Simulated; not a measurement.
CdO2 (Pa-3) from a database of computed structures at its r2SCAN geometry, run in a PAW code at 3 levels of theory. Non-magnetic throughout; all numbers are computed.

The PBE+SOC input:
```yaml
crystal:
  lattice:
    - [5.3133242309, 0.0, 0.0]
    - [0.0, 5.3133242309, 0.0]
    - [0.0, 0.0, 5.3133242309]
  atoms:
    - { symbol: Cd, position: [0.5, 0.0, 0.0] }
    - { symbol: Cd, position: [0.0, 0.0, 0.5] }
    - { symbol: Cd, position: [0.0, 0.5, 0.0] }
    - { symbol: Cd, position: [0.5, 0.5, 0.5] }
    - { symbol: O, position: [0.0807369878, 0.4192630122, 0.5807369878] }
    - { symbol: O, position: [0.4192630122, 0.5807369878, 0.0807369878] }
    - { symbol: O, position: [0.5807369878, 0.0807369878, 0.4192630122] }
    - { symbol: O, position: [0.9192630122, 0.9192630122, 0.9192630122] }
    - { symbol: O, position: [0.0807369878, 0.0807369878, 0.0807369878] }
    - { symbol: O, position: [0.4192630122, 0.9192630122, 0.5807369878] }
    - { symbol: O, position: [0.5807369878, 0.4192630122, 0.9192630122] }
    - { symbol: O, position: [0.9192630122, 0.5807369878, 0.4192630122] }
kpoints:
  mp_grid: { grid: [6, 6, 6] }
  band_path:
    path:
      - [0.0, 0.0, 0.0]
      - [0.0, 0.5, 0.0]
      - [0.5, 0.5, 0.0]
      - [0.5, 0.5, 0.5]
      - [0.5, 0.0, 0.0]
      - [-0.119792, -0.114583, 0.114583]
      - [0.0, 0.15, 0.0]
    npoints: 1
hamiltonian:
  xc: pbe
scf:
  occupations: { method: fixed }
  n_extra_bands: 14
magnetization:
  noncollinear: true
  spin_orbit: true
output:
  forces: true
  stress: true
  eigenvalues: true
```

Main results, then, where recorded, the levels near the gap in eV from the Fermi energy (columns number the bands from 0), one row a point of the path (Γ, X, M, R, X₁, (-0.120, -0.115, 0.115), Γ–X (0.30)):
```
Crystal: 12 atoms, lattice volume = 150.003 Å³
Symmetry: 24 space group operations + 24 with time reversal
Magnetic group: BNS 205.34 (UNI 1536)
```
```
Basis set: ecut = 420 eV, 2945 PW (Γ)
Bands: 142, of which v1, the nominal top of the filled ones, is band 128 counted from 1 (127 counted from 0)
k-points: 24 of 216
Free energy (F): -37554.434510 eV
Fermi energy:    10.388269 eV
--- Forces (eV/Å), atoms counted from 1 ---
  atom   1  Cd      0.00000      0.00000      0.00000
  atom   2  Cd      0.00000      0.00000      0.00000
  atom   3  Cd      0.00000      0.00000      0.00000
  atom   4  Cd      0.00000      0.00000      0.00000
  atom   5  O       0.04892    -0.04892      0.04892
  atom   6  O     -0.04892      0.04892      0.04892
  atom   7  O       0.04892      0.04892    -0.04892
  atom   8  O     -0.04892    -0.04892    -0.04892
  atom   9  O       0.04892      0.04892      0.04892
  atom  10  O     -0.04892    -0.04892      0.04892
  atom  11  O       0.04892    -0.04892    -0.04892
  atom  12  O     -0.04892      0.04892    -0.04892
--- Stress (GPa, compression-positive) ---
        5.059811       0.000000       0.000000
        0.000000       5.059811       0.000000
        0.000000       0.000000       5.059811
  P = ⅓ Tr σ = 5.0598 GPa (50.598 kbar)
```

PBE+SOC gives an indirect gap of 1.39 eV, from Γ to k = (-0.120, -0.115, 0.115); the least direct gap is 1.43 eV at Γ–X (0.30 of the way from Γ).

r2SCAN. Against the first input these blocks differ (the band path and keys that only write files left aside):
```yaml
hamiltonian:
  xc: r2scan
scf:
  occupations: { method: fixed }
  n_extra_bands: 7
```
(magnetization left out)

```
Basis set: ecut = 500 eV, 3791 PW (Γ)
Bands: 71, of which v1, the nominal top of the filled ones, is band 64 counted from 1 (63 counted from 0)
k-points: 24 of 216
Free energy (F): -37608.630594 eV
Fermi energy:    9.988553 eV
--- Forces (eV/Å), atoms counted from 1 ---
  atom   1  Cd      0.00000      0.00000      0.00000
  atom   2  Cd      0.00000      0.00000      0.00000
  atom   3  Cd      0.00000      0.00000      0.00000
  atom   4  Cd      0.00000      0.00000      0.00000
  atom   5  O       0.00094    -0.00094      0.00094
  atom   6  O     -0.00094      0.00094      0.00094
  atom   7  O       0.00094      0.00094    -0.00094
  atom   8  O     -0.00094    -0.00094    -0.00094
  atom   9  O       0.00094      0.00094      0.00094
  atom  10  O     -0.00094    -0.00094      0.00094
  atom  11  O       0.00094    -0.00094    -0.00094
  atom  12  O     -0.00094      0.00094    -0.00094
--- Stress (GPa, compression-positive) ---
        0.003676       0.000000       0.000000
        0.000000       0.003676       0.000000
        0.000000       0.000000       0.003676
  P = ⅓ Tr σ = 0.0037 GPa (0.037 kbar)
```
```tsv
band_59	band_60	band_61	band_62	band_63	band_64	band_65	band_66
-0.190	-0.190	-0.190	0.000	0.000	1.994	3.650	3.650
-1.638	-1.100	-1.100	-0.178	-0.178	2.468	2.468	3.829
-1.573	-1.180	-1.180	-1.180	-1.180	3.163	3.163	3.163
-1.845	-1.678	-1.678	-1.678	-1.678	3.796	3.796	3.796
-1.638	-1.100	-1.100	-0.178	-0.178	2.468	2.468	3.829
-0.361	-0.318	-0.315	-0.203	-0.194	1.903	3.578	3.582
-0.307	-0.294	-0.200	-0.199	-0.025	1.927	3.528	3.648
```

r2SCAN gives an indirect gap of 1.90 eV, from Γ to k = (-0.120, -0.115, 0.115); the least direct gap is 1.95 eV at Γ–X (0.33 of the way from Γ). The mean stress is close to zero (0.00 GPa).

Question: Another run on the same cell gave
```
Basis set: ecut = 420 eV, 2945 PW (Γ)
Bands: 71, of which v1, the nominal top of the filled ones, is band 64 counted from 1 (63 counted from 0)
k-points: 11 of 64
hybrid outer 1: dexx = +7.706e-2 eV, tail = 2.57e-4 eV
hybrid outer 2: dexx = +3.392e-6 eV, tail = 1.44e-7 eV, Δε = 3.09e-3 eV, ΔF = 5.87e-3 eV/Å
hybrid outer 3: dexx = +3.395e-9 eV, tail = 1.98e-9 eV, Δε = 1.32e-4 eV, ΔF = 1.17e-4 eV/Å
Free energy (F): -37556.092791 eV
Fermi energy:    9.193925 eV
--- Forces (eV/Å), atoms counted from 1 ---
  atom   1  Cd      0.00000      0.00000      0.00000
  atom   2  Cd      0.00000      0.00000      0.00000
  atom   3  Cd      0.00000      0.00000      0.00000
  atom   4  Cd      0.00000      0.00000      0.00000
  atom   5  O     -0.39902      0.39902    -0.39902
  atom   6  O       0.39902    -0.39902    -0.39902
  atom   7  O     -0.39902    -0.39902      0.39902
  atom   8  O       0.39902      0.39902      0.39902
  atom   9  O     -0.39902    -0.39902    -0.39902
  atom  10  O       0.39902      0.39902    -0.39902
  atom  11  O     -0.39902      0.39902      0.39902
  atom  12  O       0.39902    -0.39902      0.39902
--- Stress (GPa, compression-positive) ---
       -0.589101       0.000000       0.000000
        0.000000      -0.589101       0.000000
        0.000000       0.000000      -0.589101
  P = ⅓ Tr σ = -0.5891 GPa (-5.891 kbar)
```
```tsv
band_59	band_60	band_61	band_62	band_63	band_64	band_65	band_66
-0.198	-0.198	-0.198	0.000	0.000	3.220	5.271	5.271
-1.682	-1.149	-1.149	-0.179	-0.179	3.792	3.792	5.447
-1.645	-1.218	-1.218	-1.218	-1.218	4.584	4.584	4.584
-1.916	-1.759	-1.759	-1.759	-1.759	5.346	5.346	5.346
-1.682	-1.149	-1.149	-0.179	-0.179	3.792	3.792	5.447
-0.371	-0.331	-0.328	-0.212	-0.202	3.153	5.154	5.159
-0.319	-0.306	-0.209	-0.206	-0.025	3.169	5.102	5.256
```
Which level of theory gave it?

Answer: It is HSE06, judged by the exchange loop and the size of the gap (a near hybrid could fit too), on 4×4×4; the blocks that differ from the first input, but for the band path:
```yaml
kpoints:
  mp_grid: { grid: [4, 4, 4] }
hamiltonian:
  xc: hse06
scf:
  occupations: { method: fixed }
  n_extra_bands: 7
```
(magnetization left out)
With HSE06 the valence top lies at Γ and the conduction bottom at k = (-0.120, -0.115, 0.115), 3.15 eV higher; the smallest vertical gap, at Γ–X (0.30 of the way from Γ), is 3.19 eV. With the atoms held, the mean pressure is -0.6 GPa (compression positive). The stress of a hybrid is loosely converged here.

The hybrids run on coarser meshes, which limits their stresses and small splittings of levels.

Totals of different functionals, or with and without spin-orbit coupling, can't be compared.

Only the levels marked +SOC include spin-orbit coupling.

Timing: 6 timed runs behind this (inputs of 12 atoms) took 10 s to 2 min of wall time each (median 32 s), on one NVIDIA H100 GPU, with 2 threads of AMD EPYC 7R13 (Zen 3). For example: r2SCAN single point, 10 s; PBE band structure, 26 s; r2SCAN relaxation, 38 s; PBE relaxation, 46 s; HSE06 single point, 2 min. Each time covers all that its run computed. The hosts were shared, and the program was a development build.
